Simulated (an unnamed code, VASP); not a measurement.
# Cross-check of CuSn24O48 (start site: Cu_i (void)) between VASP and the unnamed code, part 2 of 2

Wanted: the spread between two codes on one cell, functional and k mesh. Of the first pair: The structure shown is the start of the unnamed-code relaxation below; VASP solves that cell, so the two are compared at the walk's first step.

VASP 6.6.1 and the unnamed code.

So far: The starting structure; the unnamed code: relaxation, r2SCAN; VASP: single point, r2SCAN, start cell, pair 1.

## Step 4: Comparison

Known differences besides the potentials themselves: VASP starts from the moments at which the unnamed code ended; VASP keeps PBE cores, the unnamed code makes them for the functional; fixed occupations in the unnamed code, narrow Gaussian smearing in VASP; the cutoff is 500 eV in the unnamed code and 580 eV in VASP (PREC = Accurate, projectors in real space). Total energies have different zeros and are not compared.

Forces on 10 of the 73 atoms, those with the largest forces and the largest differences (eV/Å; atoms numbered as in POSCAR):

| atom | unnamed code x, y, z | VASP x, y, z |
| --- | --- | --- |
| Sn2 | 0.031, -1.403, 2.169 | -0.007, -1.392, 2.187 |
| Sn3 | 1.672, 0.763, -1.774 | 1.689, 0.763, -1.742 |
| Sn5 | 5.318, -0.890, 2.567 | 5.337, -0.907, 2.601 |
| Sn6 | -0.264, -4.966, -1.339 | -0.250, -4.976, -1.292 |
| Sn8 | -1.504, 1.809, 2.055 | -1.507, 1.813, 2.031 |
| Sn12 | -1.354, 4.092, -2.862 | -1.419, 4.083, -2.872 |
| Sn17 | -4.081, 0.857, 0.949 | -4.078, 0.849, 0.934 |
| O33 | 1.370, 0.094, -0.166 | 1.444, 0.179, -0.076 |
| O58 | -0.573, -0.400, 0.445 | -0.643, -0.507, 0.546 |
| O60 | -0.628, 0.034, -0.296 | -0.728, 0.086, -0.401 |

The forces differ by 34 meV/Å r.m.s., which is 3.5 % of the r.m.s. force of 0.968 eV/Å (both taken over all components). Moments aren't recorded for both runs of this pair, so they may hold unlike magnetic states. The cell carries a charge of +2 e against a uniform background, so its pressure also hangs on how the neutralising background is counted, and in a defect's cell a gap may be the spacing between its levels.

## Step 5: unnamed code: relaxation, r2SCAN

This run makes the geometry at which the two programs are then compared.

The structure compared here is the end of the unnamed-code relaxation.

This is the run of step 2 again, met here at its other cell.

## Step 6: VASP: single point, r2SCAN, relaxed atoms in a fixed cell, pair 2

The same cell, functional and mesh now go to VASP, with its own data sets.

Contents of INCAR:

```
SYSTEM = CuSn24O48
PREC = Accurate
ENCUT = 580
EDIFF = 1E-06
NELM = 200
ISMEAR = 0
SIGMA = 0.01
LREAL = Auto
ALGO = Normal
METAGGA = R2SCAN
LASPH = .TRUE.
NELECT = 633
NBANDS = 368
ISPIN = 2
MAGMOM = 0 -0 0 -0 -0 -0 0 -0 0 -0 -0 -0 0 0 0 0 -0 0 0 0 0 0 -0 0 -0 0 0.04 0 -0 0 0 0 0.08 0 0.04 0 0 0 0 -0 0 0 0 0 0 0 0 -0 0 -0 0 0.04 0 -0 0 0 0 0.08 0 0.04 0 0 -0 0 0 0 0 0 0 0 -0 0 0.61
LMAXMIX = 4
LORBIT = 11
LWAVE = .FALSE.
LCHARG = .FALSE.
ISIF = 2
ISYM = 0
NUPDOWN = 1
GGA_COMPAT = .FALSE.
LMIXTAU = .TRUE.
NCORE = 2
```

Contents of POSCAR:

```
CuSn24O48
1.0
    9.5155030800      0.0000000000      0.0000000000
    0.0000000000      9.5155030800      0.0000000000
    0.0000000000      0.0000000000      9.6020443800
Sn O Cu
24 48 1
Direct
    0.2463912334      0.2505416088      0.1651309243
    0.0018801526      0.9897020588      0.0018501454
    0.2463589115      0.2506072939      0.4982043406
    0.9981537179      0.0010023991      0.3316407845
    0.2765239890      0.2538763299      0.8317135671
    0.0017992120      0.9896118277      0.6614047045
    0.2519059242      0.7498181463      0.1669645891
    0.9970648009      0.5108074111      0.0018497657
    0.2519024258      0.7497827995      0.4963169376
    0.0006849642      0.4994808330      0.3316238230
    0.2506149264      0.7496554609      0.8316315239
    0.9969296129      0.5108427732      0.6614064425
    0.7524793265      0.2498890529      0.1650727504
    0.4998278643      0.9945475163      0.0010087651
    0.7524481999      0.2499300588      0.4981502098
    0.4968470453      0.0042696436      0.3316414951
    0.7223074135      0.2466149929      0.8315819099
    0.4998016326      0.9945371393      0.6622641511
    0.7469576862      0.7507018640      0.1669442752
    0.4990128321      0.5059708940      0.0010189761
    0.7469016052      0.7506684933      0.4962985697
    0.5019905212      0.4962177570      0.3316335947
    0.7482144432      0.7508266670      0.8316418994
    0.4990170970      0.5059175900      0.6622720528
    0.0949499125      0.4045058924      0.1618772322
    0.3966451368      0.0952958400      0.1626928706
    0.1460055488      0.1600463004      0.9874044797
    0.3507604864      0.3479247698      0.0029470024
    0.0949111588      0.4045425991      0.5014121722
    0.3965572950      0.0952907254      0.5006121062
    0.1480517496      0.1564105325      0.3316763183
    0.3466150917      0.3454046158      0.3316545809
    0.1061629307      0.4123723274      0.8316144175
    0.4110947813      0.0949195725      0.8316355517
    0.1456741246      0.1602619481      0.6761209219
    0.3507558983      0.3478572738      0.6604129642
    0.1009245349      0.9046830906      0.1675428173
    0.4022354495      0.5959299202      0.1673846455
    0.1512454065      0.6573660247      0.9994038008
    0.3470444539      0.8452918523      0.9980635654
    0.1009252346      0.9046826754      0.4957480653
    0.4022095818      0.5958749131      0.4959128868
    0.1515484313      0.6532016702      0.3316423211
    0.3483410591      0.8472597508      0.3316437549
    0.0973014906      0.9026339908      0.8316223160
    0.3994584595      0.5955916423      0.8316308425
    0.1511719553      0.6573880929      0.6638932586
    0.3470426848      0.8452640332      0.6651833822
    0.6022783294      0.4052015697      0.1626571924
    0.9039173385      0.0959538160      0.1618763957
    0.6480946087      0.1526099536      0.0028740979
    0.8531710543      0.3402027325      0.9871590363
    0.6021940710      0.4051814782      0.5005801834
    0.9038886360      0.0959564524      0.5014075222
    0.6522222219      0.1550834243      0.3316217652
    0.8507896113      0.3440675711      0.3316040770
    0.5877410827      0.4055716485      0.8316630385
    0.8926773356      0.0881147133      0.8316119337
    0.6480698435      0.1525679994      0.6603406145
    0.8528085091      0.3404691240      0.6758690494
    0.5966331267      0.9046041765      0.1673717841
    0.8979276180      0.5957913509      0.1674985783
    0.6517737271      0.6552427184      0.9980906133
    0.8476474097      0.8431306008      0.9993645415
    0.5965868718      0.9045631610      0.4959021770
    0.8978986926      0.5958183550      0.4957024302
    0.6504949982      0.6532286025      0.3316137872
    0.8472787290      0.8472907068      0.3316264525
    0.5993778232      0.9048981284      0.8316287478
    0.9015249836      0.5978439414      0.8316660369
    0.6517900285      0.6551835218      0.6652066397
    0.8475929513      0.8430906118      0.6638589346
    0.9994148817      0.2502444141      0.8315662886
```

Contents of KPOINTS:

```
Points of the shifted mesh
1
Reciprocal
 0.2500000000  0.2500000000  0.2500000000 1
```

The projector-augmented-wave data sets are Sn_d, O and Cu (PBE family, release 64).

Run with:

```bash
$ mpirun -np 8 vasp_std
```

Numbers of over 12 decimals in the logs are rounded to 6 here.

The log of the run:

```text
[banner, memory and clock lines left out]
running    8 mpi-ranks, on    1 nodes
[...]
[... a notice as in an earlier step ...]

 LDA part: xc-table for (None), standard interpolation
 POSCAR, INCAR and KPOINTS ok, starting setup
[...]
entering main loop
       N       E                     dE             d eps       ncg     rms          rms(c)
DAV:   1     0.147164969050E+05    0.14716E+05   -0.25513E+05  1472   0.300E+03
DAV:   2     0.277739435265E+04   -0.11939E+05   -0.11474E+05  1472   0.958E+02
DAV:   3    -0.714578175276E+03   -0.34920E+04   -0.33110E+04  1504   0.386E+02
DAV:   4    -0.123512296415E+04   -0.52054E+03   -0.50764E+03  1728   0.153E+02
DAV:   5    -0.126656725916E+04   -0.31444E+02   -0.30842E+02  1904   0.394E+01BRMIX: very serious problems
 the old and the new charge density differ
 old charge density:   635.00000 new  633.00000
    0.598E+01
DAV:   6    -0.113907992470E+04    0.12749E+03   -0.53714E+02  2168   0.988E+01    0.343E+01
DAV:   7    -0.105934746140E+04    0.79732E+02   -0.12345E+02  2072   0.849E+01    0.191E+01
DAV:   8    -0.106314265566E+04   -0.37952E+01   -0.36259E+01  2112   0.397E+01    0.114E+01
DAV:   9    -0.103431289903E+04    0.28830E+02   -0.15084E+01  2152   0.175E+01    0.514E+00
[...]
DAV:  19    -0.103916103328E+04    0.31581E-05   -0.14308E-05  1848   0.123E-02    0.475E-03
DAV:  20    -0.103916104019E+04   -0.69131E-05   -0.24024E-06  1064   0.961E-03    0.228E-03
DAV:  21    -0.103916103934E+04    0.85236E-06   -0.17302E-06   928   0.426E-03
   1 F= -.10391610E+04 E0= -.10391610E+04  d E =-.249154E-15  mag=     1.0000
```

Hardware: 8 MPI ranks of AMD EPYC 9R45 (Zen 5), shared host.

Parts of OUTCAR (step 6):

```text
  FREE ENERGIE OF THE ION-ELECTRON SYSTEM (eV)
  ---------------------------------------------------
  free  energy   TOTEN  =     -1039.1610393376 eV

  energy  without entropy=    -1039.1610393376  energy(sigma->0) =    -1039.16103934

 magnetization (x)
# of ion       s       p       d       tot
------------------------------------------
    1       -0.000   0.001   0.000   0.001
    2       -0.001  -0.001  -0.001  -0.002
    3        0.000   0.000   0.001   0.001
    4       -0.000  -0.000  -0.000  -0.000
    5       -0.001  -0.002  -0.001  -0.004
    6       -0.001  -0.001  -0.001  -0.002
    7        0.000   0.000   0.000   0.000
    8       -0.001  -0.001  -0.001  -0.002
    9       -0.000   0.000   0.000   0.000
   10       -0.000  -0.000  -0.000  -0.000
   11       -0.000  -0.000  -0.000  -0.000
   12       -0.001  -0.001  -0.001  -0.002
   13        0.000   0.000   0.001   0.001
[...]
--------------------------------------------------
tot          0.030   0.320   0.602   0.953
```

The run ends at a pressure of -1.50 GPa, with forces up to 0.087 eV/Å.

## Step 7: Side by side

What differs besides the data sets and the points named for the pairs above, as far as they apply: site moments are counted in spheres of each program's own size. Total energies have different zeros and are not compared.

Both answers:

| quantity | unnamed code | VASP | difference |
| --- | --- | --- | --- |
| total moment, fixed by the input (μB) | 1.00 | 1.00 | 0.00 |
| moment on Cu73 (μB) | 0.61 | 0.62 | 0.00 |
| moment on O58 (μB) | 0.08 | 0.08 | 0.00 |
| moment on O33 (μB) | 0.08 | 0.08 | 0.00 |

The largest component of a force difference here is 75 meV/Å. The cell carries a charge of +2 e against a uniform background, so its pressure also hangs on how the neutralising background is counted, and in a defect's cell a gap may be the spacing between its levels.

## Step 8: Outcome

- r.m.s. force difference (single point, r2SCAN, start cell, pair 1): 3.5 % of the r.m.s. force
- r.m.s. force difference (single point, r2SCAN, relaxed atoms in a fixed cell, pair 2): 18 meV/Å

The r.m.s. force difference is 18 meV/Å (single point, r2SCAN, relaxed atoms in a fixed cell, pair 2), beyond the 12 meV/Å picked in this series as the mark of a large difference. The data sets hold unlike numbers of valence electrons (641 in the unnamed code and 633 in VASP), so part of the differences may come from the potentials. What causes the difference of the single point, r2SCAN, start cell, pair 1 pair stays open here. What causes the difference of the single point, r2SCAN, relaxed atoms in a fixed cell, pair 2 pair stays open here. Such differences can come from data sets, numerical settings and the points named under the comparisons, not from the functional's error against experiment.

[Lines on the potential files, build, host, timing and source positions are cut from VASP's logs without a mark.]

[Logs are printed without paths, hosts, clocks, repeated set-up lines and the standing remarks that a program may print on its own settings, such as how far it seeks lower states.]

[Hosts, paths, dates, database ids (printed as entryN), source tags and the programs' standing remarks are cut or masked in the printed files.]

[VASP runs that did not converge can be left out without a line of their own.]
